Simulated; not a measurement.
## LiBr: where the heat goes in a short trajectory

Theory: DFT PBE, scalar-relativistic, plane waves, PAW. Cutoff 420 eV, shifted (0.5, 0.5, 0.5 steps) 2×2×2 k-points, Fermi–Dirac smearing of 0.16 eV. The mesh is coarse. No spin polarisation.

16 atoms start on the lattice sites below (V = 421.2 Å³, 1.06 times the source cell's; static pressure -0.48 GPa, largest force component 0.00 eV/Å) with velocities drawn for 1800 K; constant energy, at which the real crystal may have melted, fixed cell, 56 steps of 3 fs.

```
CELL_PARAMETERS angstrom
2.11053 -3.65555 -6.82457
2.11053 -3.65555 6.82457
-8.44213 0.00000 0.00000
ATOMIC_POSITIONS crystal
Li 0.89490 0.77177 0.16667
Li 0.39490 0.27177 0.16667
Li 0.89490 0.77177 0.66667
Li 0.39490 0.27177 0.66667
Li 0.97823 0.35510 0.33333
Li 0.47823 0.85510 0.33333
Li 0.97823 0.35510 0.83333
Li 0.47823 0.85510 0.83333
Br 0.08427 0.58239 0.16667
Br 0.58427 0.08239 0.16667
Br 0.08427 0.58239 0.66667
Br 0.58427 0.08239 0.66667
Br 0.66761 0.66573 0.33333
Br 0.16761 0.16573 0.33333
Br 0.66761 0.66573 0.83333
Br 0.16761 0.16573 0.83333
```

```
t (fs) T (K) kinetic energy (meV/atom) potential energy over the first frame (meV/atom) P with the kinetic part (GPa)
   0.0   1800                      218.1                                               0.0                           0.47
  12.0   1428                      173.0                                              45.4                           1.05
  24.0    900                      109.1                                             109.7                           1.80
  36.0    826                      100.1                                             118.4                           1.75
  48.0    843                      102.2                                             116.4                           1.39
  60.0    873                      105.8                                             112.7                           0.99
  72.0    828                      100.4                                             118.2                           0.76
  84.0    838                      101.5                                             117.0                           0.55
  96.0    799                       96.9                                             121.6                           0.48
 108.0    614                       74.4                                             144.2                           0.65
 120.0    619                       75.1                                             143.5                           0.52
 132.0    689                       83.5                                             135.0                           0.28
 144.0    655                       79.4                                             139.1                           0.36
 156.0    556                       67.4                                             151.3                           0.62
 168.0    694                       84.0                                             134.4                           0.49
```

T counts 3N − 3 degrees of freedom. Means over every step of the second half, not only the rows shown: T = 673 K, kinetic energy 81.5 meV/atom, potential energy 137.0 meV/atom, P = 0.49 GPa.

Does the potential energy follow equipartition for harmonic vibrations?

In a harmonic crystal each vibration holds as much potential as kinetic energy on average, here 81.5 meV/atom. The run has 137.0, a ratio of 1.68. All modes start in phase at zero potential energy, and slow ones that pass their first turning point in this window can alone give an excess; anharmonic motion or disorder setting in would add to it. At constant energy a start from the lattice sites hands about half of the kinetic energy to the potential, so T should settle near 900 K. The time step adds a little: a Verlet scheme lowers a mode's mean kinetic energy against its potential energy by the factor 1 − (ωΔt)²/4. So short a run gives a rough mean.

Split the rise of pressure into the kinetic part and the rest. Can a thermal Grüneisen parameter be estimated?

The program counts the kinetic part as N k_B T/V = 0.35 GPa. The pressure lies 0.97 GPa over the static one in all, so the forces add 0.62 GPa. The potential energy lies far over its harmonic share. So short a run, begun with all modes in phase, can do that alone, and strong anharmonicity or disorder would add to it; no γ is drawn.

Wall times with 16 atoms in the input: PBE single point, 2 s; PBE dynamics run, 87 s. They ran on 4 threads (processor not recorded). Launch command: `dft run input.yaml --threads 4 --pin off --max-ram 5120MiB --backend cpu --events-out ev --progress --plain --runs-dir out`. Each time covers all that its run computed. The program was a development build.
